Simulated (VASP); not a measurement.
# Al2O3 (R-3) in VASP: notebook, part 2 of 3

VASP 6.6.1.

## 3. Relaxation of cell and atoms, PBE, target pressure 30 GPa, at which the enthalpy is minimised

The input, INCAR:

```
PREC = Accurate
ENCUT = 600
EDIFF = 1E-6
ISMEAR = -1
SIGMA = 0.05
LREAL = F
LASPH = T
NELM = 60
ALGO = Normal
ISIF = 3
LWAVE = F
LCHARG = F
GGA = PE
IBRION = 2
NSW = 40
EDIFFG = -0.01
PSTRESS = 300
```

The input, KPOINTS:

```
regular mesh
0
Gamma
  5 5 5
```

The input, POSCAR:

```
Al2O3
1.0
    2.3988000139      1.3849478338      4.4627087000
   -2.3988000139      1.3849478338      4.4627087000
    0.0000000000     -2.7698956675      4.4627087000
Al O
4 6
Direct
    0.6931981500      0.6931981500      0.6931981500
    0.3068018500      0.3068018500      0.3068018500
    0.5000000000      0.5000000000      0.5000000000
    0.0000000000      0.0000000000      0.0000000000
    0.1079725200      0.3960377100      0.7203614700
    0.2796385300      0.8920274800      0.6039622900
    0.6039622900      0.2796385300      0.8920274800
    0.3960377100      0.7203614700      0.1079725200
    0.7203614700      0.1079725200      0.3960377100
    0.8920274800      0.6039622900      0.2796385300
```

Potentials or basis: VASP PAW PBE potentials, release 64 (Al, O).

On the command line:

```bash
$ cat potpaw_PBE.64/Al/POTCAR potpaw_PBE.64/O/POTCAR > POTCAR
$ mpirun -np 1 vasp_std > vasp.out
```

OUTCAR:

```text
PREC = Accurate
   ENCUT = 600
   EDIFF = 1E-6
   ISMEAR = -1
   LREAL = F
   LASPH = T
   NELM = 60
   ISIF = 3
   GGA = PE
   IBRION = 2
   NSW = 40
   EDIFFG = -0.01
   PSTRESS = 300

 ion  position               nearest neighbor table
   1  0.693  0.693  0.693-   5 1.83   8 1.83   9 1.83  10 2.00   6 2.00   7 2.00   3 2.59   4 2.79
                             4 2.79   4 2.79   2 2.86   2 2.86   2 2.86   3 3.35   3 3.35   3 3.35
   2  0.307  0.307  0.307-  10 1.83   7 1.83   6 1.83   5 2.00   9 2.00   8 2.00   3 2.59   4 2.79
                             4 2.79   4 2.79   1 2.86   1 2.86   1 2.86   3 3.35   3 3.35   3 3.35
   3  0.500  0.500  0.500-   7 1.92   8 1.92   6 1.92   9 1.92   5 1.92  10 1.92   1 2.59   2 2.59
                             2 3.35   1 3.35   2 3.35   2 3.35   1 3.35   1 3.35
   4  0.000  0.000  0.000-   7 1.91   8 1.91   6 1.91   9 1.91   5 1.91  10 1.91   1 2.79   1 2.79
                             2 2.79   2 2.79   1 2.79   2 2.79
   5  0.108  0.396  0.720-   1 1.83   4 1.91   3 1.92   2 2.00
   6  0.280  0.892  0.604-   2 1.83   4 1.91   3 1.92   1 2.00
   7  0.604  0.280  0.892-   2 1.83   4 1.91   3 1.92   1 2.00
   8  0.396  0.720  0.108-   1 1.83   4 1.91   3 1.92   2 2.00
   9  0.720  0.108  0.396-   1 1.83   4 1.91   3 1.92   2 2.00
  10  0.892  0.604  0.280-   2 1.83   4 1.91   3 1.92   1 2.00

  LATTYP: Found a trigonal (rhomboedric) cell.
 ALAT       =     5.2524366679
 COS(alpha) =     0.5828459811

  Lattice vectors:

 A1 = (   2.3988000139,   1.3849478338,   4.4627087000)
 A2 = (  -2.3988000139,   1.3849478338,   4.4627087000)
 A3 = (   0.0000000000,  -2.7698956675,   4.4627087000)

Analysis of symmetry for initial positions (statically):
=====================================================================
 Subroutine PRICEL returns:
 Original cell was already a primitive cell.

 Routine SETGRP: Setting up the symmetry group for a
 trigonal (rhombohedral) supercell.

 Subroutine GETGRP returns: Found  6 space group operations
 (whereof  6 operations were pure point group operations)
 out of a pool of 12 trial point group operations.

The static configuration has the point symmetry S_6 .

Analysis of symmetry for dynamics (positions and initial velocities):
=====================================================================
[... 148 lines left out ...]
   LORBIT       =      0    0 simple, 1 ext, 2 COOP (PROOUT), +10 PAW based schemes
   GGA     = PE    functional components
   LHFCALC =     F    Hartree Fock is set to
   AEXX    =    0.0000 exact exchange contribution
   IVDW    =     0    specifies the selected vdW correction
   LEPSILON=     F    determine dielectric tensor
   LRPA    =     F    only Hartree local field effects (RPA)
 conjugate gradient relaxation of ions
 non-spin polarized calculation
  energy-cutoff  :      600.00
  volume of cell :       88.96
 maximum number of plane-waves:      3000
 NGX is ok and might be reduce to    42
   NGX = 21   NGY = 21   NGZ = 21

--------------------------------------- Ionic step        1  -------------------------------------------

 number of electron      47.9999995 magnetization

 Free energy of the ion-electron system (eV)
  ---------------------------------------------------
  ext. energy  EPLUGINS =         0.00000000
  ---------------------------------------------------
  free energy    TOTEN  =       -74.09765759 eV

  energy without entropy =      -74.09765759  energy(sigma->0) =      -74.09765759

------------------------ aborting loop because EDIFF is reached ----------------------------------------

  FORCE on cell =-STRESS in cart. coord.  units (eV):
  Direction    XX          YY          ZZ          XY          YZ          ZX
  --------------------------------------------------------------------------------------
  -------------------------------------------------------------------------------------
  Total        4.3019423      4.3019423      4.1109957     -0.0000000      0.0000000      0.0000000
  in kB       77.4814813     77.4814813     74.0423769     -0.0000002      0.0000000      0.0000000
  external PRESSURE =    -223.6648868 kB  Pullay stress =     300.0000000 kB
[... 121 lines left out ...]
  energy  without entropy=      -73.3483663871  energy(sigma->0) =      -73.34836639

  enthalpy is  TOTEN    =       -57.9593340159 eV   P V=       15.3890323712

[... ionic steps 4 to 11 ...]

--------------------------------------- Ionic step       12  -------------------------------------------

 number of electron      47.9999996 magnetization

------------------------ aborting loop because EDIFF is reached ----------------------------------------
[... 87 lines left out ...]
--------------------------------------- Ionic step       14  -------------------------------------------

 number of electron      47.9999995 magnetization

 Free energy of the ion-electron system (eV)
  ---------------------------------------------------
  ext. energy  EPLUGINS =         0.00000000
  ---------------------------------------------------
  free energy    TOTEN  =       -73.26342120 eV

  energy without entropy =      -73.26342120  energy(sigma->0) =      -73.26342120

 E-fermi :   7.7233     XC(G=0): -11.8357

 val. band max:        6.6276130413   @ k =   0.0000   0.0000   0.0000
 cond. band min:      13.4963511278   @ k =   0.0000   0.0000   0.0000
 fundamental gap:      6.8687380866
 Fermi energy:         7.7233308978

 k-point     1 :       0.0000    0.0000    0.0000
  band No.  band energies     occupation
      1     -13.3037      2.00000
      2     -10.5749      2.00000
      3     -10.2690      2.00000
      4     -10.2690      2.00000
      5     -10.1913      2.00000
      6     -10.1913      2.00000
[... 789 lines left out ...]
  energy  without entropy=      -73.2634211957  energy(sigma->0) =      -73.26342120

  enthalpy is  TOTEN    =       -58.0613270178 eV   P V=       15.2020941779

 reached required accuracy - stopping structural energy minimisation
```

Wall time 6.1 min (1 thread of Intel Xeon 6975P-C (Granite Rapids), shared host); peak memory 0.28 GiB.

What came out:

- Free energy: -73.2634 eV
- Relaxed volume: 8.12 Å³/atom
- Relaxed cell: a = 5.057 Å, b = 5.057 Å, c = 5.057 Å, α = 55.17°, β = 55.17°, γ = 55.17°
- Space group after relaxing (to 0.05 Å): R-3 (No. 148)
- Energy change on relaxing (the enthalpy is what falls): +83.4 meV/atom
- Ionic steps: 14
- Pressure after relaxing: 30.0 GPa
- Largest force after relaxing: 0.006 eV/Å
- Band gap on the k mesh: 6.87 eV, direct

Forces on the atoms (eV/Å):
```
Al   0.000  0.000  0.006
Al   0.000  0.000 -0.006
Al   0.000  0.000  0.000
Al   0.000  0.000  0.000
O    0.002  0.000  0.002
O    0.001 -0.002 -0.002
O    0.001  0.002 -0.002
O   -0.001 -0.002  0.002
O   -0.001  0.002  0.002
O   -0.002  0.000 -0.002
```

Stress tensor (GPa, compression positive):
```
29.97  0.00  0.00
 0.00 29.97  0.00
 0.00  0.00 30.08
```

Step by step:
```csv
step,energy change (eV),largest force (eV/Å),pressure (GPa),volume (Å³)
1,0.0000,0.2434,7.63,88.96
2,3.2439,1.6088,71.86,73.91
3,0.7493,0.7665,29.93,82.19
4,0.7782,0.7798,30.55,82.03
5,0.8396,0.3118,30.28,81.24
6,0.8406,0.3132,30.30,81.24
7,0.8208,0.1383,29.69,81.28
8,0.8216,0.1597,29.76,81.28
9,0.8401,0.0619,30.20,81.16
10,0.8507,0.0590,30.41,81.10
11,0.8144,0.0335,29.50,81.30
12,0.8245,0.0314,29.77,81.24
13,0.8382,0.0145,30.09,81.17
14,0.8342,0.0055,30.01,81.19
```

Final structure:
```
CELL_PARAMETERS angstrom
2.34174 1.35201 4.27389
-2.34174 1.35201 4.27389
0.00000 -2.70401 4.27389
ATOMIC_POSITIONS crystal
Al 0.69613 0.69613 0.69613
Al 0.30387 0.30387 0.30387
Al 0.50000 0.50000 0.50000
Al 0.00000 0.00000 0.00000
O 0.10914 0.39549 0.72823
O 0.27177 0.89086 0.60451
O 0.60451 0.27177 0.89086
O 0.39549 0.72823 0.10914
O 0.72823 0.10914 0.39549
O 0.89086 0.60451 0.27177
```

Caveat: the cell is relaxed towards a set pressure, so the enthalpy falls and the energy may rise. As with any semilocal functional, this PBE gap is likely too small.

(Continued in part 3 of 3.)
